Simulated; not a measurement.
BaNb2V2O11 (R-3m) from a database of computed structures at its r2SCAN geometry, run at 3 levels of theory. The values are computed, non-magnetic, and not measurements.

The PBE+SOC input:
```yaml
crystal:
  lattice:
    - [2.777907427, 1.6038256008, 9.4180846163]
    - [-2.777907427, 1.6038256008, 9.4180846163]
    - [0.0, -3.2076512016, 9.4180846163]
  atoms:
    - { symbol: Ba, position: [0.0, 0.0, 0.0] }
    - { symbol: Nb, position: [0.869365162, 0.869365162, 0.869365162] }
    - { symbol: Nb, position: [0.130634838, 0.130634838, 0.130634838] }
    - { symbol: V, position: [0.6017852961, 0.6017852961, 0.6017852961] }
    - { symbol: V, position: [0.3982147039, 0.3982147039, 0.3982147039] }
    - { symbol: O, position: [0.5, 0.0, 0.0] }
    - { symbol: O, position: [0.0, 0.5, 0.0] }
    - { symbol: O, position: [0.0, 0.0, 0.5] }
    - { symbol: O, position: [0.7552823842, 0.7552823842, 0.2400580613] }
    - { symbol: O, position: [0.2400580613, 0.7552823842, 0.7552823842] }
    - { symbol: O, position: [0.7552823842, 0.2400580613, 0.7552823842] }
    - { symbol: O, position: [0.2447176158, 0.2447176158, 0.7599419387] }
    - { symbol: O, position: [0.7599419387, 0.2447176158, 0.2447176158] }
    - { symbol: O, position: [0.2447176158, 0.7599419387, 0.2447176158] }
    - { symbol: O, position: [0.659865564, 0.659865564, 0.659865564] }
    - { symbol: O, position: [0.340134436, 0.340134436, 0.340134436] }
kpoints:
  mp_grid: { grid: [6, 6, 6] }
  band_path:
    path:
      - [0.0, 0.0, 0.0]
      - [0.5, 0.5, 0.5]
      - [0.8140003958, 0.1859996042, 0.5]
      - [0.5, -0.1859996042, 0.1859996042]
      - [0.5, 0.0, 0.0]
      - [0.3429998021, -0.3429998021, 0.0]
      - [0.6570001979, 0.0, 0.3429998021]
      - [0.5, 0.0, 0.5]
      - [0.489583, 0.489583, 0.489583]
    npoints: 1
hamiltonian:
  xc: pbe
scf:
  occupations: { method: fixed }
  n_extra_bands: 16
magnetization:
  noncollinear: true
  spin_orbit: true
output:
  forces: true
  stress: true
  eigenvalues: true
```

Main results, then, where recorded, the levels near the gap in eV from the Fermi energy (columns number the bands from 0), one row a point of the path (Γ, T, H₂, H₀, L, S₀, S₂, F, Γ–T (0.98)):
```
Crystal: 16 atoms, lattice volume = 251.761 Å³
Symmetry: 12 space group operations + 12 with time reversal
Magnetic group: BNS 166.98 (UNI 1328)
```
```
Basis set: ecut = 420 eV, 4921 PW (Γ), FFT grids on a1−a3, a2−a3, a3
k-points: 32 of 216
SCF 1 converged in 15 iterations: F = -27143.477020 eV  dr2 = 5.04e-8
Free energy (F): -27143.477020 eV
Fermi energy:    4.734596 eV
--- Forces (eV/Å), atoms counted from 1 ---
  atom   1  Ba      0.00000      0.00000      0.00000
  atom   2  Nb      0.00000      0.00000      0.16226
  atom   3  Nb      0.00000      0.00000    -0.16226
  atom   4  V       0.00000      0.00000    -0.15880
  atom   5  V       0.00000      0.00000      0.15880
  atom   6  O       0.00000      0.00000      0.00000
  atom   7  O       0.00000      0.00000      0.00000
  atom   8  O       0.00000      0.00000      0.00000
  atom   9  O       0.00000      0.20669    -0.02195
  atom  10  O     -0.17900    -0.10335    -0.02195
  atom  11  O       0.17900    -0.10335    -0.02195
  atom  12  O       0.00000    -0.20669      0.02195
  atom  13  O       0.17900      0.10335      0.02195
  atom  14  O     -0.17900      0.10335      0.02195
  atom  15  O       0.00000      0.00000      0.50910
  atom  16  O       0.00000      0.00000    -0.50910
--- Stress (GPa, compression-positive) ---
        3.301657       0.000000       0.000000
        0.000000       3.301657       0.000000
        0.000000       0.000000       3.408917
  P = ⅓ Tr σ = 3.3374 GPa (33.374 kbar)
```

The PBE+SOC gap is indirect, 2.210 eV (Γ–T (0.98 of the way from Γ) to Γ), below the direct gap of 2.213 eV at Γ. Least and direct gap differ so little that the kind isn't settled.

**Question.** Another run on the same cell gave
```
Basis set: ecut = 500 eV, 6407 PW (Γ), FFT grids on a1−a3, a2−a3, a3
k-points: 32 of 216
SCF 1 converged in 11 iterations: F = -27197.849105 eV  dr2 = 7.92e-8
Free energy (F): -27197.849105 eV
Fermi energy:    4.344654 eV
--- Forces (eV/Å), atoms counted from 1 ---
  atom   1  Ba      0.00000      0.00000      0.00000
  atom   2  Nb      0.00000      0.00000      0.00042
  atom   3  Nb      0.00000      0.00000    -0.00042
  atom   4  V       0.00000      0.00000    -0.00059
  atom   5  V       0.00000      0.00000      0.00059
  atom   6  O       0.00000      0.00000      0.00000
  atom   7  O       0.00000      0.00000      0.00000
  atom   8  O       0.00000      0.00000      0.00000
  atom   9  O       0.00000      0.00121    -0.00084
  atom  10  O     -0.00104    -0.00060    -0.00084
  atom  11  O       0.00104    -0.00060    -0.00084
  atom  12  O       0.00000    -0.00121      0.00084
  atom  13  O       0.00104      0.00060      0.00084
  atom  14  O     -0.00104      0.00060      0.00084
  atom  15  O       0.00000      0.00000      0.00195
  atom  16  O       0.00000      0.00000    -0.00195
--- Stress (GPa, compression-positive) ---
        0.009434       0.000000       0.000000
        0.000000       0.009434       0.000000
        0.000000       0.000000       0.013732
  P = ⅓ Tr σ = 0.0109 GPa (0.109 kbar)
```
```tsv
band_60	band_61	band_62	band_63	band_64	band_65	band_66
-0.220	-0.187	-0.187	-0.003	2.622	2.622	3.262
-0.288	-0.288	-0.223	0.000	2.714	2.714	3.279
-0.666	-0.626	-0.487	-0.422	3.349	3.424	3.921
-0.666	-0.626	-0.487	-0.422	3.349	3.424	3.921
-0.816	-0.626	-0.418	-0.202	2.870	3.833	4.043
-0.663	-0.593	-0.518	-0.428	3.368	3.412	3.930
-0.663	-0.593	-0.518	-0.428	3.368	3.412	3.930
-0.765	-0.686	-0.678	-0.124	2.896	3.760	4.052
-0.288	-0.288	-0.223	0.000	2.714	2.714	3.279
```
Which level of theory and mesh gave it?

**Answer.** It is r2SCAN, on 6×6×6; the blocks that differ from the first input, but for the band path:
```yaml
hamiltonian:
  xc: r2scan
scf:
  occupations: { method: fixed }
  n_extra_bands: 8
```
(magnetization left out)
The r2SCAN gap is indirect, 2.62 eV (T to Γ), below the direct gap of 2.63 eV at Γ. Least and direct gap differ so little that the kind isn't settled. The mean stress is close to zero (0.01 GPa).

PBE0. Against the first input these blocks differ (the band path and keys that only write files left aside):
```yaml
kpoints:
  mp_grid: { grid: [4, 4, 4] }
hamiltonian:
  xc: pbe0
scf:
  occupations: { method: fixed }
  n_extra_bands: 8
```
(magnetization left out)

```
Basis set: ecut = 420 eV, 4921 PW (Γ), FFT grids on a1−a3, a2−a3, a3
k-points: 13 of 64
SCF 1 stopped early in 6 iterations: F = -27136.529708 eV  dr2 = 8.04e-5
Exchange kernel: α = 0.2500, full range, Wigner–Seitz truncation, v(0) = 21128.8390 eV·Å³, q-mesh 4×4×4
SCF 2 stopped early in 10 iterations: F = -27139.872142 eV  dr2 = 1.18e-5
hybrid outer 1: dexx = +1.384e-1 eV, tail = 3.35e-4 eV
SCF 3 converged in 10 iterations: F = -27139.871628 eV  dr2 = 1.49e-9
hybrid outer 2: dexx = +1.728e-5 eV, tail = 1.69e-7 eV, Δε = 4.22e-3 eV, ΔF = 5.04e-2 eV/Å
SCF 4 converged in 3 iterations: F = -27139.871630 eV  dr2 = 2.47e-9
hybrid outer 3: dexx = +2.245e-8 eV, tail = 6.22e-9 eV, Δε = 3.94e-4 eV, ΔF = 7.89e-4 eV/Å
Free energy (F): -27139.871630 eV
Fermi energy:    3.297502 eV
--- Forces (eV/Å), atoms counted from 1 ---
  atom   1  Ba      0.00000      0.00000      0.00000
  atom   2  Nb      0.00000      0.00000    -0.26594
  atom   3  Nb      0.00000      0.00000      0.26594
  atom   4  V       0.00000      0.00000      0.38947
  atom   5  V       0.00000      0.00000    -0.38947
  atom   6  O       0.00000      0.00000      0.00000
  atom   7  O       0.00000      0.00000      0.00000
  atom   8  O       0.00000      0.00000      0.00000
  atom   9  O       0.00000    -0.26506      0.04431
  atom  10  O       0.22955      0.13253      0.04431
  atom  11  O     -0.22955      0.13253      0.04431
  atom  12  O       0.00000      0.26506    -0.04431
  atom  13  O     -0.22955    -0.13253    -0.04431
  atom  14  O       0.22955    -0.13253    -0.04431
  atom  15  O       0.00000      0.00000    -0.86541
  atom  16  O       0.00000      0.00000      0.86541
--- Stress (GPa, compression-positive) ---
       -2.116758       0.000000       0.000000
        0.000000      -2.116758       0.000000
        0.000000       0.000000      -2.993072
  P = ⅓ Tr σ = -2.4089 GPa (-24.089 kbar)
```
```tsv
band_60	band_61	band_62	band_63	band_64	band_65	band_66
-0.239	-0.208	-0.208	-0.003	4.329	4.329	4.984
-0.307	-0.307	-0.243	0.000	4.421	4.421	5.000
-0.733	-0.688	-0.540	-0.456	5.126	5.216	5.825
-0.733	-0.688	-0.540	-0.456	5.126	5.216	5.825
-0.869	-0.688	-0.477	-0.213	4.590	5.667	5.881
-0.730	-0.654	-0.568	-0.463	5.147	5.204	5.839
-0.730	-0.654	-0.568	-0.463	5.147	5.204	5.839
-0.825	-0.749	-0.747	-0.138	4.614	5.642	5.861
-0.307	-0.307	-0.243	0.000	4.421	4.421	5.000
```

The PBE0 gap is indirect, 4.329 eV (Γ–T (0.98 of the way from Γ) to Γ), below the direct gap of 4.332 eV at Γ. Least and direct gap differ so little that the kind isn't settled. The mean pressure at these positions is -2.4 GPa, compression counted positive. The stress of a hybrid is loosely converged here.

Small level splittings and stresses of the hybrids carry the error of their coarser meshes.

Totals of different functionals, or with and without spin-orbit coupling, can't be compared.

Only the levels marked +SOC include spin-orbit coupling.

Cost: 6 timed runs behind this (inputs of 16 atoms) needed 36 s to 5.3 min of wall time each (median 62 s), on one NVIDIA H100 GPU, with 2 threads of AMD EPYC 7R13 (Zen 3). Among them: PBE band structure, 36 s; r2SCAN single point, 36 s; r2SCAN relaxation, 83 s; PBE relaxation, 2.3 min; PBE0 single point, 5.3 min. Each time covers all that its run computed. The hosts were shared, so the times are rough. The program was a development build.
